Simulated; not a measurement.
# Cs3Sb (Fm-3m): gap, valleys and masses

```
Cs Sb
1.0
     0.00000    4.51509    4.51509
     4.51509    0.00000    4.51509
     4.51509    4.51509    0.00000
Cs Sb
3 1
Direct
  0.75000 0.75000 0.75000
  0.25000 0.25000 0.25000
  0.50000 0.50000 0.50000
  0.00000 0.00000 0.00000
```

Conventional cell: a = 9.030 Å, b = 9.030 Å, c = 9.030 Å, α = 90.00°, β = 90.00°, γ = 90.00°. Cs (atom 1) is surrounded by 4 Cs at 3.91 Å and 4 Sb at 3.91 Å. Cs (atom 3) is surrounded by 8 Cs at 3.91 Å. Sb (atom 4) is surrounded by 8 Cs at 3.91 Å.

Level of theory, where no other is named: PBEsol, all-electron LAPW, scalar-relativistic. k mesh 4×4×4, fixed occupations, basis error target 1 meV/atom. The cell was relaxed by PAW under this functional, which moved its volume by -7 % from the database entry's. The structure is one entry of a database and needn't be the stable phase.

Extrema are searched on a 6×6×6 mesh and refined by Newton steps; masses come from band slopes 0.005 Å⁻¹ away, 1/m* = (1/ħ²) d²E/dk², negative for holes (the finite step makes the lightest masses up to about 3 % heavy). k is in units of the reciprocal vectors.

**Question.** Where are the band edges, and is the gap direct?

**Answer.** The valence maximum lies at X (0.000, -0.500, -0.500) and the conduction minimum at Gamma (0.000, 0.000, 0.000), so the Kohn-Sham gap of 0.852 eV is indirect; the least direct gap on the mesh is 1.113 eV. A further conduction extremum at X (0.000, -0.500, -0.500) lies 0.262 eV from the edge (3 equivalent points).

**Question.** What are the electron masses at the edge?

**Answer.** The principal masses are 0.159, 0.159, 0.159 mₑ. One valley has a density-of-states mass (m₁m₂m₃)^(1/3) = 0.159; the direction-averaged conductivity mass 3/Σ(1/mᵢ) is 0.159 mₑ.

**Question.** Several bands lie at or near the hole edge, or its surface isn't an ellipsoid. What are the masses by direction?

**Answer.** 

```json
{"direction": "100", "branch from the edge": "1", "its level at the point (eV from the edge)": "0.000", "m*/mₑ": "-1.4"}
{"direction": "100", "branch from the edge": "2", "its level at the point (eV from the edge)": "0.000", "m*/mₑ": "-1.4"}
{"direction": "100", "branch from the edge": "3", "its level at the point (eV from the edge)": "-0.867", "m*/mₑ": "-0.473"}
{"direction": "010", "branch from the edge": "1", "its level at the point (eV from the edge)": "0.000", "m*/mₑ": "-0.781"}
{"direction": "010", "branch from the edge": "2", "its level at the point (eV from the edge)": "0.000", "m*/mₑ": "-0.38"}
{"direction": "010", "branch from the edge": "3", "its level at the point (eV from the edge)": "-0.867", "m*/mₑ": "1.29"}
{"direction": "001", "branch from the edge": "1", "its level at the point (eV from the edge)": "0.000", "m*/mₑ": "-0.781"}
{"direction": "001", "branch from the edge": "2", "its level at the point (eV from the edge)": "0.000", "m*/mₑ": "-0.38"}
{"direction": "001", "branch from the edge": "3", "its level at the point (eV from the edge)": "-0.867", "m*/mₑ": "1.29"}
{"direction": "110", "branch from the edge": "1", "its level at the point (eV from the edge)": "0.000", "m*/mₑ": "-1"}
{"direction": "110", "branch from the edge": "2", "its level at the point (eV from the edge)": "0.000", "m*/mₑ": "-0.598"}
{"direction": "110", "branch from the edge": "3", "its level at the point (eV from the edge)": "-0.867", "m*/mₑ": "-1.49"}
{"direction": "011", "branch from the edge": "1", "its level at the point (eV from the edge)": "0.000", "m*/mₑ": "-0.753"}
{"direction": "011", "branch from the edge": "2", "its level at the point (eV from the edge)": "0.000", "m*/mₑ": "-0.387"}
{"direction": "011", "branch from the edge": "3", "its level at the point (eV from the edge)": "-0.867", "m*/mₑ": "1.29"}
{"direction": "111", "branch from the edge": "1", "its level at the point (eV from the edge)": "0.000", "m*/mₑ": "-0.89"}
{"direction": "111", "branch from the edge": "2", "its level at the point (eV from the edge)": "0.000", "m*/mₑ": "-0.51"}
{"direction": "111", "branch from the edge": "3", "its level at the point (eV from the edge)": "-0.867", "m*/mₑ": "-5.34"}
{"direction": "11-2", "branch from the edge": "1", "its level at the point (eV from the edge)": "0.000", "m*/mₑ": "-0.826"}
{"direction": "11-2", "branch from the edge": "2", "its level at the point (eV from the edge)": "0.000", "m*/mₑ": "-0.437"}
{"direction": "11-2", "branch from the edge": "3", "its level at the point (eV from the edge)": "-0.867", "m*/mₑ": "3.39"}
```

**Question.** Along the Cartesian direction 110 the conduction slope is 0.2407 eV·Å one step out. What is it four steps out, and what does that say?

**Answer.** 0.9485 eV·Å, 3.941 times the first; a parabola would give 4, so the band is nearly parabolic here.

**Question.** What gap does PAW give in the same cell?

**Answer.** 0.851 eV, -1 meV from the LAPW value.

**Question.** Cells strained by ±0.5 % (all lengths, zz alone, equal engineering shears γ in yz, zx, xy; ions relaxed) give deformation potentials. How do the edge levels move, in eV per unit strain against the centre of the top valence set?

**Answer.** 

| point | k | side | bands | level (eV) | d/dlnV | d/dε_zz | d/dγ | split/ε_zz | split/γ |
| --- | --- | --- | --- | --- | --- | --- | --- | --- | --- |
| Gamma | 0.00 0.00 0.00 | valence | 3 | -0.459 | 1.00 | 1.26 | 0.00* | 1.58 | 2.93 |
| Gamma | 0.00 0.00 0.00 | conduction | 1 | 0.852 | -3.66 | -3.39 | 0.00* | – | – |
| X | 0.00 -0.50 -0.50 | valence | 2 | 0.000 | 0.00 | 0.00 | 0.00* | 1.28 | 0.33 |
| X | 0.00 -0.50 -0.50 | conduction | 1 | 1.113 | 0.23 | 0.40 | 0.00* | – | – |
| X | -0.50 -0.50 0.00 | valence | 2 | 0.000 | 0.00 | 0.78 | 0.00* | 0.00 | 0.33 |
| X | -0.50 -0.50 0.00 | conduction | 1 | 1.113 | 0.23 | 0.67 | 0.00* | – | – |
| L | -0.50 0.00 0.00 | valence | 2 | -0.532 | 1.20 | 1.46 | -0.03 | 0.14 | 3.45 |
| L | -0.50 0.00 0.00 | conduction | 1 | 2.350 | -0.78 | -0.52 | 0.87 | – | – |
| L | -0.50 -0.50 -0.50 | valence | 2 | -0.532 | 1.20 | 1.46 | 0.09 | 0.14 | 0.00 |
| L | -0.50 -0.50 -0.50 | conduction | 1 | 2.350 | -0.78 | -0.52 | -2.61 | – | – |

Sets with another level within 0.15 eV are left out, since it mixes in under strain; the reference set stays in any case. Entries marked * vanish by symmetry to first order; what they show is the residue of the finite step. These cells use a basis error target of 0.5 meV/atom.

Keep in mind: no spin-orbit coupling on heavy atoms; semilocal gaps are low, and what follows the gap (onsets, screening, light masses) shifts with it; without spin-orbit coupling, bands that meet at the valence top are not the light and heavy holes of experiment; the frozen-core PAW files of the compared runs were fitted under PBE, their cores solved anew for this functional.

Timing: 10 timed runs behind this (inputs of 4 atoms) took 7 to 57 s of wall time each (median 11 s), on 2 threads of Arm Neoverse V1. Of these: PBEsol band structure, 57 s. Launch command: `dft run input.yaml --threads 2 --pin off --max-ram 6144MiB --backend cpu --events-out ev --progress --plain --runs-dir out`. The hosts were shared with other jobs. The program was a development build.
